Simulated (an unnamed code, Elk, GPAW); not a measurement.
## PBE, TB-mBJ against experiment: the band gap of 6 crystals

Computed band gap (eV) beside measured values. Gaps hold for the cell as given (a database cell, not always the measured one). They are the smaller of the mesh's gap and, where one was run, the band path's. † marks indirect gaps read on the mesh alone; where an edge lies between its points they come out too high, by up to a few tenths of an eV. Brackets give the space group and the cell's volume in Å³ per atom. Spin polarisation and spin-orbit coupling are off unless named.

- PBE: GPAW (GPAW PAW data sets (gpaw-data 1.2.1)) for BAs, SiC, C; Elk (all-electron APW+lo) for Bi2Te3, GaP; the unnamed code (all-electron LAPW, scalar-relativistic) for Si; cutoffs 600 to 800 eV for plane waves; k meshes of 343 to 1000 points
- TB-mBJ: Elk (all-electron APW+lo) for Bi2Te3, Si, GaP; GPAW (GPAW PAW data sets for LDA (gpaw-data 1.2.1), made for LDA) for BAs, SiC, C; cutoff 800 eV for plane waves; k meshes of 343 to 2744 points

| crystal | measured | T (K) | source | PBE | TB-mBJ |
| --- | --- | --- | --- | --- | --- |
| Bi2Te3 (R-3m, 5 atoms; 33.87) | 0.17 | - | [1] | 0.28 | 0.56 |
| Si (Fd-3m; 20.16) | 1.1 | - | [2] | 0.59 | 1.25 |
| BAs (F-43m; 13.63) | 2.02 | 300 | [3] | 1.18† | 1.76† |
| SiC (F-43m; 10.35) | 2.4 | - | [4] | 1.35† | 2.30† |
| GaP (F-43m; 20.24) | 2.34 | 10 | [5] | 1.59 | 2.29 |
| C (Fd-3m; 5.67) | 5.5 | - | [6] | 4.17† | 4.95† |
| mean error (eV) |  |  |  | -0.73 | -0.07 |
| mean absolute error (eV) |  |  |  | 0.77 | 0.25 |

Measured values as reported or quoted in: [1] arxiv:2412.10539. [2] arxiv:1111.5263. [3] arxiv:1911.04914. [4] pmc:7200658, doi:10.1038/s41598-020-64415-4. [5] arxiv:1810.01194. [6] arxiv:1902.02958. A dash under T means that the source gives none. Most values rest on one paper, and a large miss can be the paper's sample or method. Measured gaps of wide-gap crystals can be optical edges, which lie under the fundamental gap.

Mean absolute errors: TB-mBJ 0.25, PBE 0.77 eV; mean signed errors: PBE -0.73, TB-mBJ -0.07 eV. The worst miss is PBE on C (-1.33 eV). PBE: semilocal functionals lack the derivative discontinuity, so their gaps mostly come out too small (the value errs the other way in Bi2Te3). The runs are for a static lattice, while the measurements hold temperature and zero-point motion. No column holds spin-orbit coupling, which bears on the band edges of Bi2Te3, BAs. Columns can differ in programs, potentials, cutoffs, meshes, task and smearing within a row, which adds scatter of its own.

TB-mBJ widens the gap in every row, and in Si and GaP it brings the value close to experiment. Its potential rises, relative to that of PBE, in the low-density regions between the bonds, where antibonding conduction states carry more weight than the bonding valence states, so the two sets of states move apart. The small mean signed error of -0.07 eV flatters the method, however, because overestimates in Bi2Te3 and Si offset underestimates elsewhere; the mean absolute error of 0.25 eV is the fairer measure.

Bi2Te3 is a different case. Its real gap is inverted: spin-orbit coupling makes Bi and Te p states exchange order near the zone centre. The computed gaps separate the uninverted states, so a wider one is not a better starting point, and PBE's closeness to the measured 0.17 eV is probably fortuitous. This row therefore says little about the relative merit of the two functionals, and neither value bears on the topological character of the crystal.

Run times: PBE band structure in the unnamed code (2 atoms), 13 s on one thread. The hosts were shared with other jobs. The unnamed code was a development build.
